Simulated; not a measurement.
# SmCo2Ge2 (I4/mmm): reference runs

Aim: a first look at SmCo2Ge2 with PBE, on the cell as given.

Program: an electronic-structure code. These are calculated values, not measurements. Logs are shortened: lines on timing, memory, paths and dates and some standing lists are left out, and cuts for length are marked.

### Step 1. The structure

The structure is tetragonal, space group I4/mmm (No. 139). The conventional cell has a = 3.962 Å, b = 3.962 Å, c = 10.168 Å, α = 90.00°, β = 90.00°, γ = 90.00°. Sm (site symmetry 4/mmm) has 8 Ge at 3.10 Å and 8 Co at 3.22 Å as nearest neighbours. Ge (site symmetry 4mm) has 4 Co at 2.32 Å and 1 Ge at 2.66 Å as nearest neighbours. Co (site symmetry -4m2) is surrounded by 4 Ge at 2.32 Å.

The cell comes from a database or a generator and needn't be the stable form of this composition.

### Step 2. Single point, PBE, collinear spin, ferromagnetic start

input.yaml reads:

```yaml
crystal:
  lattice:
    - [-1.9808744934, 1.9808744934, 5.0840198617]
    - [1.9808744934, -1.9808744934, 5.0840198617]
    - [1.9808744934, 1.9808744934, -5.0840198617]
  atoms:
    - { symbol: Sm, position: [0.0, 0.0, 0.0], spin: 5.0 }
    - { symbol: Ge, position: [0.36912572, 0.36912572, 0.0] }
    - { symbol: Ge, position: [0.63087428, 0.63087428, 0.0] }
    - { symbol: Co, position: [0.25, 0.75, 0.5], spin: 2.0 }
    - { symbol: Co, position: [0.75, 0.25, 0.5], spin: 2.0 }
hamiltonian:
  xc: pbe
  pseudopotentials: { kind: paw }
magnetization:
  spin_polarized: true
kpoints:
  mp_grid: { grid: [9, 9, 9] }
scf:
  occupations: { method: fermi_dirac, width: 0.05 }
output:
  forces: true
  stress: true
  eigenvalues: true
```

Potentials or basis: built-in PAW.

Launch:

```
> dft run input.yaml --threads 2 --pin off --max-ram 5120MiB --backend cpu --events-out ev --progress --plain --runs-dir out
```

What it wrote:

```text
Warning: where an SCF of this run starts from atoms to list the orders of its open shells, Sm (site 0, from 0) starts with 5.22 μB on its 4f shell, in the place of the 5.00 μB that the deck gives it: an open f shell starts with all that it can hold by Hund's first rule. To start from spheres of the given moment, type scf.initial_density.shell_occupations: []
Warning: RAYON_NUM_THREADS=2 ignored (pool sized by the plan → 2); use --threads N
basis.fft_grid_basis auto: the FFT boxes are laid along the combinations [[1, 0, 1], [0, 1, 1], [0, 0, 1]] of the cell's own vectors, 3.962, 3.962 and 5.805 Å long. The dense box has 27×27×40 points. Along the cell's own vectors, as sized, it would have 40×40×40, 2.19 times as many. Of the 16 symmetry operations that the crystal satisfies within crystal.symmetry.tolerance (time reversal apart; of a slab, those that keep its plane) the dense box along the cell's own vectors carries 16, and the one as laid loses 12 of those. basis.fft_grid_basis: typed keeps the cell's own vectors: state it where this run's energies or levels are differenced outside the engine with another run's, or held beside a run that keeps those vectors.
Engine: dft, aarch64-unknown-linux-gnu
Pseudopotentials: kind: paw
Pseudopotential: Sm, paw, valence charge 16, recommended cutoff 420 eV (normal), Sm.paw
Pseudopotential: Ge, paw, valence charge 14, recommended cutoff 420 eV (normal), Ge.paw
Pseudopotential: Co, paw, valence charge 17, recommended cutoff 420 eV (normal), Co.paw
Functional definition: PBE
  parameter kappa = 0.804
  parameter beta = 0.06672455060314922
  exchange = pbe_x(kappa = kappa, mu = beta*pi^2/3)
  correlation = pbe_c(beta = beta)
Crystal: 5 atoms, lattice volume = 79.796 Å³
Basis set: ecut = 420 eV, 1589 PW (Γ), FFT grids on a1+a3, a2+a3, a3, exchange–correlation on 54×54×80 points (8 copies of the dense FFT grid, shifted against one another)
Bands: 53, of which v1, the nominal top of the filled ones, is band 39 counted from 1 (38 counted from 0)
Symmetry: 16 space group operations
Space group: I4/mmm (ITA 139), of the structure as read, at distance tolerance 4.3e-5 Å
Magnetic group: BNS 139.531 (UNI 1191), of the structure as read, at distance tolerance 4.3e-5 Å
k-points: 75 of 729
Non-local potential: Sm, projectors of the file, l = 0: 3, l = 1: 2, l = 2: 2, l = 3: 3
Non-local potential: Ge, projectors of the file, l = 0: 2, l = 1: 2, l = 2: 3, l = 3: 1
Non-local potential: Co, projectors of the file, l = 0: 3, l = 1: 2, l = 2: 3, l = 3: 1
PAW form: soft (Blöchl's): semilocal exchange-correlation on the pseudo side does not see the compensation charge
PAW one-centre angular grid: Sm, 590 points (default); XC on 64 Gauss nodes
PAW one-centre angular grid: Ge, 590 points (default); XC on 64 Gauss nodes
PAW one-centre angular grid: Co, 590 points (default); XC on 64 Gauss nodes
Initial density: superposition of atomic densities (chi_scale 0.1, normalization cell, long waves kept (reshape's long-wave potential 0.00 eV rms))
Starting moments: Σ|m| = 9 μB on 3 of 5 sites
Initial wavefunctions: pseudopotential atomic-orbital guess
Functional: x = pbe(κ = 0.804, μ = 0.2195149727645171), c = pbe(β = 0.06672455060314922)
SCF iter   1: F=—  HF=-27096.909576 eV  |F-HF|=—  |Δ(HF+E_count)|=         —  Δρ=1.28e-1 (↑1.28e-1 ↓5.39e-2)  dr2=5.14e0  dr2_m=5.58e0  M=6.772 μB ∫|m|=7.150 μB  β_m=0.30  ethr=3.10e-3  ⟨swp⟩=5.0  Hψ=30189  notcnv=0  defer=28
Mixer restart at iter 1: flushing history
preconditioner: auto → Kerker (q_TF=auto, 2.718 Å⁻¹)  [metal: Δε(μ)=0.002 eV  Ē_g=13.808 eV  σ=0.050 eV  W_gap=0.01  n_scr=32 (ndim 8)  ℏωp=32.2 eV  f_vac=0.000  D(μ)=6.01/eV (n_scr^D=76)]
spin=Collinear: Kerker preconditioning applied to the charge; magnetization (m = ρ↑ − ρ↓) channel mixes plain (no charge-response kernel on spin).
SCF iter   2: F=—  HF=-27092.170804 eV  |F-HF|=—  |Δ(HF+E_count)|=    4.74e0  Δρ=8.10e-2 (↑8.10e-2 ↓7.05e-2)  dr2=1.17e0  dr2_m=4.01e0  M=6.474 μB ∫|m|=6.809 μB  β_m=0.65  ethr=3.10e-3  ⟨swp⟩=2.6  Hψ=13285  notcnv=0  defer=372
[... 42 lines left out ...]
spin=Collinear: Kerker preconditioning applied to the charge; magnetization (m = ρ↑ − ρ↓) channel mixes plain (no charge-response kernel on spin).
SCF iter   2: F=—  HF=-27089.395976 eV  |F-HF|=—  |Δ(HF+E_count)|=   1.32e-3  Δρ=2.34e-3 (↑2.34e-3 ↓1.31e-3)  dr2=8.36e-3  dr2_m=6.55e-4  M=5.824 μB ∫|m|=5.934 μB  ethr=1.28e-6  ⟨swp⟩=1.4  Hψ=45988  notcnv=0
SCF iter   3: F=—  HF=-27089.395805 eV  |F-HF|=—  |Δ(HF+E_count)|=   1.71e-4  Δρ=6.66e-5 (↑6.66e-5 ↓4.52e-5)  dr2=7.13e-6  dr2_m=5.08e-7  M=5.811 μB ∫|m|=5.919 μB  ethr=1.28e-6  ⟨swp⟩=1.9  Hψ=27866  notcnv=0
SCF iter   4: F=—  HF=-27089.395805 eV  |F-HF|=—  |Δ(HF+E_count)|=   1.03e-8  Δρ=7.31e-6 (↑7.31e-6 ↓2.37e-6)  dr2=6.67e-8  dr2_m=9.12e-9  M=5.811 μB ∫|m|=5.919 μB  ethr=1.28e-10  ⟨swp⟩=3.0  Hψ=40852  notcnv=0
SCF iter   5: F=-27089.395805 eV  HF=-27089.395805 eV  |F-HF|=2.14e-9  |Δ(HF+E_count)|=  9.68e-10  Δρ=1.56e-6 (↑1.56e-6 ↓1.99e-7)  dr2=1.85e-9  dr2_m=4.46e-10  M=5.811 μB ∫|m|=5.919 μB  ethr=1.28e-10  ⟨swp⟩=1.0  Hψ=27500  notcnv=0
SCF iter   6: F=-27089.395805 eV  HF=-27089.395805 eV  |F-HF|=2.14e-9  |Δ(HF+E_count)|=  3.64e-12  Δρ=1.56e-6 (↑1.56e-6 ↓2.07e-7)  dr2=1.84e-9  dr2_m=4.44e-10  M=5.811 μB ∫|m|=5.919 μB  ethr=2.37e-12  ⟨swp⟩=1.9  Hψ=36877  notcnv=0
SCF 2 converged in 6 iterations: F = -27089.395805 eV  dr2 = 1.84e-9
iter 1 solved again at ethr=2.36e-12 eV; its pass at ethr=3.10e-3 eV (dr2=1.84e-9 eV) is discarded
SCF iter   1: F=—  HF=-27089.395805 eV  |F-HF|=—  |Δ(HF+E_count)|=         —  Δρ=1.56e-6 (↑1.56e-6 ↓2.07e-7)  dr2=1.84e-9  dr2_m=4.44e-10  M=5.811 μB ∫|m|=5.919 μB  β_m=0.30  ethr=2.36e-12  ⟨swp⟩=1.8  Hψ=40960  notcnv=0
preconditioner: auto → Kerker (q_TF=auto, 2.718 Å⁻¹)  [metal: Δε(μ)=0.003 eV  Ē_g=15.041 eV  σ=0.050 eV  W_gap=0.01  n_scr=32 (ndim 8)  ℏωp=32.2 eV  f_vac=0.000  D(μ)=9.45/eV (n_scr^D=122)]
spin=Collinear: Kerker preconditioning applied to the charge; magnetization (m = ρ↑ − ρ↓) channel mixes plain (no charge-response kernel on spin).
SCF iter   2: F=-27089.395805 eV  HF=-27089.395805 eV  |F-HF|=6.07e-8  |Δ(HF+E_count)|=   1.14e-9  Δρ=7.43e-6 (↑7.43e-6 ↓1.79e-6)  dr2=5.95e-8  dr2_m=9.45e-9  M=5.811 μB ∫|m|=5.919 μB  ethr=2.36e-12  ⟨swp⟩=3.8  Hψ=28171  notcnv=0
SCF 3 converged in 2 iterations: F = -27089.395805 eV  dr2 = 5.95e-8
SCF converged after 2 iterations
Stability not told: the lowest value that the SCF's own minimisation read on its close, 1.2e-1 (residual 9.6e-5), is positive but too near zero to vouch for directions that it does not look along: no lower mode is shown, and none is ruled out
Magnetization: 5.8109 μB (41.9055 up, 36.0945 down)
Absolute magnetization: 5.9305 μB (∫|ρ↑−ρ↓|, with the PAW one-centre terms)
Spin contamination: 0.1280 ħ² per cell (⟨S²⟩ above its minimum at these occupations)
Per-site moments (μB) at R_I (Å): [(5.516435387963107, 1.2793209077657088), (-0.006710571223064206, 0.9577687737040346), (-0.006710571223064162, 0.9577687737040346), (0.01574377630621136, 0.9577687737040346), (0.015743776306211228, 0.9577687737040346)]
Free energy (F): -27089.395805 eV
Harris-Foulkes:  -27089.395805 eV  (|F-HF|=6.07e-8)
Internal energy: -27089.320681 eV  (E = F + TS)
E sigma→0 (E₀):  -27089.358243 eV
Entropy (-TS):   -0.075124 eV (-15.025 meV/atom)
Fermi energy:    15.297440 eV
--- Per-component energies (eV) ---
  E_band       = -644.248503
  E_kinetic    = 1479.195349
  E_local      = -12576.368498  (includes V_loc(G=0)·N_el)
  E_nonlocal   = 2143.901155
  E_hartree    = 5435.709820
  E_xc         = -651.602844
  E_vxc        = -740.439025  (∫ρ·V_xc dr)
  E_paw        = -13296.331848  (= ΣΔE_a)
  E_vpaw       = -1821.964500  (= ΣTr[D̂ρ^β])
  E_aug_tail   = 0.000730  (compensation charges beyond the density's cutoff)
  E_ewald      = -9623.824546
  E_smearing   = -0.075124  (= −TS)
  E_closure    = 0.000000  (closes the sum)
  Σ components = -27089.395805   (vs F -27089.395805, Δ=0.00e0)
--- Forces (eV/Å), atoms counted from 1 ---
  atom   1  Sm     0.00000000     0.00000000    -0.00000000
  atom   2  Ge     0.00000000     0.00000000     0.03581529
  atom   3  Ge     0.00000000     0.00000000    -0.03581529
  atom   4  Co     0.00000000     0.00000000     0.01240898
  atom   5  Co     0.00000000     0.00000000    -0.01240898
  max |Σ_I F_I| component: 0.00e0 eV/Å
--- Stress (GPa, compression-positive) ---
        4.473120       0.000000       0.000000
        0.000000       4.575489       0.000000
        0.000000       0.000000       5.666890
  P = ⅓ Tr σ = 4.9052 GPa (49.052 kbar)
--- Band table (eV; the first three rows and the last of 250) ---
  k-point 0 ↑: bands = ["-79.4421", "-79.4343", "-42.8334", "-42.8321", "-42.7877", "-42.7863", "-42.6309", "-42.6214", "-24.4035", "-8.8976", "-8.8626", "-8.8625", "-8.8190", "-8.8189", "-8.8059", "-8.8048", "-8.7882", "-8.7797", "-8.7731", "-3.9822", "-3.9347", "-3.9306", "3.9368", "7.6618", "9.7408", "12.3113", "12.3121", "12.6780", "12.8571", "13.3830", "13.3831", "13.9893", "14.3140", "14.5489", "14.5497", "14.5764", "14.7778", "14.9078", "14.9130", "14.9347", "14.9674", "15.1011", "15.1021", "15.2602", "15.3627", "18.1862", "18.1981", "19.0046", "20.1747", "20.2354", "20.5201", "20.7471", "21.5316"]
  k-point 1 ↑: bands = ["-79.4416", "-79.4347", "-42.8335", "-42.8269", "-42.7931", "-42.7864", "-42.6303", "-42.6219", "-24.4005", "-8.8976", "-8.8632", "-8.8631", "-8.8198", "-8.8185", "-8.8051", "-8.8033", "-8.7891", "-8.7786", "-8.7739", "-3.9777", "-3.9733", "-3.9608", "4.1864", "7.6007", "9.9685", "11.9330", "12.3557", "12.7294", "12.7922", "12.8472", "13.5704", "14.0558", "14.2628", "14.3626", "14.4476", "14.4913", "14.8217", "14.8535", "14.9164", "14.9530", "15.0124", "15.1624", "15.3043", "15.3325", "15.3581", "16.7723", "18.5810", "19.6061", "19.7802", "20.3652", "20.9340", "21.6978", "21.9311"]
  k-point 2 ↑: bands = ["-79.4404", "-79.4358", "-42.8350", "-42.8121", "-42.8082", "-42.7852", "-42.6288", "-42.6232", "-24.3930", "-8.8974", "-8.8660", "-8.8649", "-8.8220", "-8.8172", "-8.8029", "-8.7997", "-8.7899", "-8.7789", "-8.7735", "-4.0711", "-4.0324", "-3.9504", "4.8023", "7.5058", "10.2628", "11.5034", "11.6323", "12.4994", "12.9558", "12.9587", "13.6846", "13.9294", "14.0429", "14.2046", "14.2753", "14.3432", "14.8303", "14.8767", "14.9083", "14.9743", "15.0802", "15.2517", "15.3457", "15.3804", "15.4921", "15.8700", "19.4118", "19.5005", "19.8550", "20.4120", "21.0156", "21.2921", "21.3399"]
  k-point 124 ↓: bands = ["-79.4222", "-79.4148", "-42.7943", "-42.7867", "-42.7512", "-42.7436", "-42.6557", "-42.6468", "-21.8967", "-8.9050", "-8.8706", "-8.8701", "-8.8141", "-8.8135", "-8.8110", "-8.7990", "-8.7834", "-8.7822", "-8.7761", "-2.2305", "-2.0808", "-2.0259", "5.4993", "5.5549", "11.0469", "12.2202", "12.3098", "12.7942", "12.8362", "12.9598", "13.1545", "13.7308", "14.5318", "14.6847", "14.7668", "15.5064", "16.0635", "16.8891", "17.5734", "17.9740", "18.3489", "18.4757", "18.7159", "18.8167", "19.0461", "19.0608", "19.1593", "19.6270", "19.6468", "19.7526", "20.5591", "21.3135", "21.4722"]
```

Wall time 4.1 min (2 threads of Arm Neoverse V2, shared host); peak memory 3.1 GiB.

What came out:

```
Free energy            : -27089.3958 eV
Pressure               : 4.9 GPa
Band gap on the k mesh : none (metal or under the smearing width)
Net moment             : 5.81 μB per cell
Absolute moment        : 5.93 μB per cell
Site moments           : Sm +5.52; Ge -0.01; Co +0.02 μB
```

Caveat: the magnetic or orbital state may not be the lowest; spin-orbit coupling is left out, which moves the levels of the heavy elements; without U or exact exchange the f levels are misplaced, which can close gaps and shift moments and volumes. The state reached can hang on the start; a lower one may exist.
